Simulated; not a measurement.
What does the program print for the nuclei with this input?

The cell is a Materials Project structure (computed, not necessarily an observed phase), taken as it stands.

```yaml
crystal:
  lattice:
    - [8.61855183, 0.0, 0.0]
    - [0.0, 8.61855183, 0.0]
    - [0.0, 0.0, 4.63386665]
  atoms:
    - { symbol: As, position: [0.59789432, 0.59789432, 0.5] }
    - { symbol: As, position: [0.21586601, 0.21586601, 0.5] }
    - { symbol: As, position: [0.78413399, 0.78413399, 0.0] }
    - { symbol: As, position: [0.28413399, 0.71586601, 0.75] }
    - { symbol: As, position: [0.09789432, 0.90210568, 0.25] }
    - { symbol: As, position: [0.40210568, 0.40210568, 0.0] }
    - { symbol: As, position: [0.71586601, 0.28413399, 0.25] }
    - { symbol: As, position: [0.90210568, 0.09789432, 0.75] }
    - { symbol: O, position: [0.9764297, 0.75532253, 0.07390123] }
    - { symbol: O, position: [0.0235703, 0.24467747, 0.57390123] }
    - { symbol: O, position: [0.23564395, 0.3450543, 0.22964009] }
    - { symbol: O, position: [0.55595716, 0.44404284, 0.75] }
    - { symbol: O, position: [0.94404284, 0.94404284, 0.5] }
    - { symbol: O, position: [0.6549457, 0.76435605, 0.27035991] }
    - { symbol: O, position: [0.44404284, 0.55595716, 0.25] }
    - { symbol: O, position: [0.74467747, 0.4764297, 0.32390123] }
    - { symbol: O, position: [0.8450543, 0.26435605, 0.97964009] }
    - { symbol: O, position: [0.1549457, 0.73564395, 0.47964009] }
    - { symbol: O, position: [0.4764297, 0.74467747, 0.67609877] }
    - { symbol: O, position: [0.05595716, 0.05595716, 0.0] }
    - { symbol: O, position: [0.3450543, 0.23564395, 0.77035991] }
    - { symbol: O, position: [0.26435605, 0.8450543, 0.02035991] }
    - { symbol: O, position: [0.24467747, 0.0235703, 0.42609877] }
    - { symbol: O, position: [0.76435605, 0.6549457, 0.72964009] }
    - { symbol: O, position: [0.73564395, 0.1549457, 0.52035991] }
    - { symbol: O, position: [0.25532253, 0.5235703, 0.82390123] }
    - { symbol: O, position: [0.5235703, 0.25532253, 0.17609877] }
    - { symbol: O, position: [0.75532253, 0.9764297, 0.92609877] }
kpoints:
  mp_grid: { grid: [3, 3, 5] }
scf:
  occupations: { method: fermi_dirac, width: 0.02 }
hamiltonian:
  xc: pbe
  pseudopotentials: { kind: paw }
output:
  forces: true
  stress: true
  populations: true
  efg:
    quadrupole_moments_barn: { As: 0.311, O: -0.02558 }
    contact_densities: true
```

```sh
dft run input.yaml --threads 1 --pin off --max-ram 2560MiB --backend cpu --events-out ev --progress --plain --runs-dir out
```

Of the output, the block on the nuclei alone is shown; the set-up, the SCF iterations, energies, forces and stress are cut. One atom of each set with nearly equal values is shown.

```
--- PAW observables at the nuclei: V_zz in 10²¹ V/m², potentials from the cell's mean, atoms counted from 1 ---
  atom   1  As V_zz =    +1.998633   η = 0.7427   by run symmetry: allowed   C_q = +15.0296 MHz
            electrostatic potential = -4509.523979 V   contact ρ = 235448.516751 e/Å³
  atom   2  As V_zz =    +4.436932   η = 0.4608   by run symmetry: allowed   C_q = +33.3655 MHz
            electrostatic potential = -4509.911819 V   contact ρ = 235454.961904 e/Å³
  atom   9  O  V_zz =   +14.653183   η = 0.7262   by run symmetry: allowed   C_q = -9.0633 MHz
            electrostatic potential = -620.810503 V   contact ρ = 2158.689701 e/Å³
  atom  11  O  V_zz =   +15.983200   η = 0.5826   by run symmetry: allowed   C_q = -9.8860 MHz
            electrostatic potential = -621.013524 V   contact ρ = 2158.446851 e/Å³
  atom  12  O  V_zz =   +15.830712   η = 0.6006   by run symmetry: allowed   C_q = -9.7916 MHz
            electrostatic potential = -621.591490 V   contact ρ = 2157.839462 e/Å³
```

The run took 87 s of wall time (87 s of CPU time) and 0.78 GiB at its peak, on 1 thread of Arm Neoverse V2 (aarch64; 8 cores open to the job, memory cap 2.5 GiB, no GPU), a shared host with a load of 0.5 a core.

At this cell the PBE pressure is 7 GPa, so with PBE the cell would grow if it were relaxed. The entry's cell may itself be off. The largest force is 0.5 eV/Å, so the atoms aren't at the calculated equilibrium and relaxing them would move these values.
